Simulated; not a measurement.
A 6-atom cell of YOF started from a crystallographic database: a single-point calculation (PBE). The cell was relaxed with r2SCAN and then strained, so it isn't that functional's minimum.

The input:
```yaml
crystal:
  lattice:
    - [1.8982953591, 1.0959813366, 6.3009801655]
    - [-1.8982953591, 1.0959813366, 6.3009801655]
    - [0.0, -2.1919626731, 6.3009801656]
  atoms:
    - { symbol: "Y", position: [0.241528772, 0.241528772, 0.241528772] }
    - { symbol: "Y", position: [0.758471228, 0.758471228, 0.758471228] }
    - { symbol: O, position: [0.1212626202, 0.1212626202, 0.1212626202] }
    - { symbol: O, position: [0.8787373798, 0.8787373798, 0.8787373798] }
    - { symbol: F, position: [0.369545931, 0.369545931, 0.369545931] }
    - { symbol: F, position: [0.630454069, 0.630454069, 0.630454069] }
kpoints:
  mp_grid: { grid: [8, 8, 8] }
  band_path:
    path:
      - [0.0, 0.0, 0.0]
      - [0.5, 0.5, 0.5]
      - [0.8131636615, 0.1868363385, 0.5]
      - [0.5, -0.1868363385, 0.1868363385]
      - [0.5, 0.0, 0.0]
      - [0.3434181693, -0.3434181693, 0.0]
      - [0.6565818307, 0.0, 0.3434181693]
      - [0.5, 0.0, 0.5]
      - [0.5, -0.1681527047, 0.1681527047]
      - [-0.041667, 0.286458, -0.375]
      - [-0.010417, 0.328125, -0.34375]
    npoints: 1
hamiltonian:
  xc: pbe
scf:
  occupations: { method: fermi_dirac, width: 0.02 }
  n_extra_bands: 5
output:
  forces: true
  stress: true
  eigenvalues: true
```

Command: `dft run input.yaml --threads 4 --pin off --max-ram 4608MiB --backend cpu --events-out ev --progress --plain --runs-dir out`. Wall time 3.5 s on 4 threads of Intel(R) Xeon(R) Processor @ 2.70GHz, on a shared host, load about 0.9 per core; peak host memory 0.47 GiB.

Main lines of the log:
```
scf.n_extra_bands = 5 over 24 filled bands (N_el = 48.0): the run solves 29 bands
Pseudopotential: Y, paw, valence charge 11, recommended cutoff 420 eV (normal)
Pseudopotential: O, paw, valence charge 6, recommended cutoff 420 eV (normal)
Pseudopotential: F, paw, valence charge 7, recommended cutoff 420 eV (normal)
Functional definition: PBE
Crystal: 6 atoms, lattice volume = 78.655 Å³
Basis set: ecut = 420 eV, 1533 PW (Γ), FFT grids on a1−a3, a2−a3, a3
Symmetry: 12 space group operations
Space group: R-3m (ITA 166)
k-points: 65 of 512
preconditioner: auto → Resta (q_TF=auto, 2.513 Å⁻¹)  ε∞=3.7  [insulator: Δε(μ)=5.128 eV  σ=0.020 eV  ℏωp=27.8 eV]
SCF 1 converged in 7 iterations: F = -10461.658077 eV  dr2 = 1.00e-8
Free energy (F): -10461.658077 eV
Fermi energy:    10.798407 eV
--- Per-component energies (eV) ---
  E_band       = -205.873031
  E_kinetic    = 1380.907743
  E_local      = -2733.653994
  E_nonlocal   = 341.537902
  E_hartree    = 957.073702
  E_xc         = -659.563405
  E_vxc        = -798.537576
  E_paw        = -6368.170453
  E_vpaw       = -310.282810
  E_ewald      = -3379.798647
--- Forces (eV/Å), atoms counted from 1 ---
  atom   1  Y       0.00000      0.00000    -0.11448
  atom   2  Y       0.00000      0.00000      0.11448
  atom   3  O       0.00000      0.00000      0.01225
  atom   4  O       0.00000      0.00000    -0.01225
  atom   5  F       0.00000      0.00000      0.01056
  atom   6  F       0.00000      0.00000    -0.01056
--- Stress (GPa, compression-positive) ---
        2.931040       0.000000       0.000000
        0.000000       2.931040       0.000000
        0.000000       0.000000       3.070780
  P = ⅓ Tr σ = 2.9776 GPa (29.776 kbar)
```

Levels at the listed points, from bands.tsv (eV from the Fermi energy, bands near the gap, counted from 0):
```tsv
# k_distance	band_19	band_20	band_21	band_22	band_23	band_24	band_25	band_26	band_27
# fermi_ev = 10.798407
# [0, 0, 0] at k_distance = 0.000000
# [0.5, 0.5, 0.5] at k_distance = 0.498588
# [0.8131636615, 0.1868363385, 0.5] at k_distance = 1.535131
# [0.5, -0.1868363385, 0.1868363385] at k_distance = 1.887062
# [0.5, 0, 0] at k_distance = 2.505473
# [0.3434181693, -0.3434181693, 0] at k_distance = 3.098321
# [0.6565818307, 0, 0.3434181693] at k_distance = 3.435704
# [0.5, 0, 0.5] at k_distance = 3.953975
# [0.5, -0.1681527047, 0.1681527047] at k_distance = 4.527780
# [-0.041667, 0.286458, -0.375] at k_distance = 6.444545
# [-0.010417, 0.328125, -0.34375] at k_distance = 6.484484
# levels_relative_to = fermi_ev
0.000	-4.022	-4.022	-3.481	-3.481	-2.663	3.100	3.700	3.700	4.313
0.499	-3.923	-3.923	-3.652	-3.652	-3.029	3.706	3.706	3.770	4.461
1.535	-3.896	-3.848	-3.207	-3.142	-2.543	2.507	4.114	4.375	4.856
1.887	-3.896	-3.848	-3.207	-3.142	-2.543	2.507	4.114	4.375	4.856
2.505	-4.172	-3.798	-3.248	-2.861	-2.847	3.197	3.816	4.185	4.805
3.098	-3.903	-3.855	-3.186	-3.149	-2.534	2.495	4.210	4.256	4.894
3.436	-3.903	-3.855	-3.186	-3.149	-2.534	2.495	4.210	4.256	4.894
3.954	-4.151	-3.929	-3.041	-2.951	-2.847	2.996	4.068	4.267	4.742
4.528	-3.903	-3.858	-3.179	-3.151	-2.530	2.493	4.164	4.309	4.851
6.445	-3.898	-3.866	-3.181	-3.145	-2.530	2.494	4.206	4.261	4.870
6.484	-3.899	-3.861	-3.182	-3.149	-2.531	2.493	4.209	4.257	4.883
```
In order the rows are Γ, T, H₂, H₀, L, S₀, S₂, F, (1/2, -0.168, 0.168), (-0.042, 0.286, -3/8), (-0.010, 0.328, -0.344).

With PBE the valence top lies at k = (-0.042, 0.286, -3/8) and the conduction bottom at k = (-0.010, 0.328, -0.344), 5.022 eV higher; the smallest vertical gap, at k = (-0.010, 0.328, -0.344), is 5.023 eV. Least and direct gap differ so little that the kind isn't settled. The gap is the least over the mesh and the extra points. With the atoms held, the mean pressure is +2.98 GPa (compression positive). The largest force is 0.11 eV/Å.

(Simulation; spin polarisation is off.)
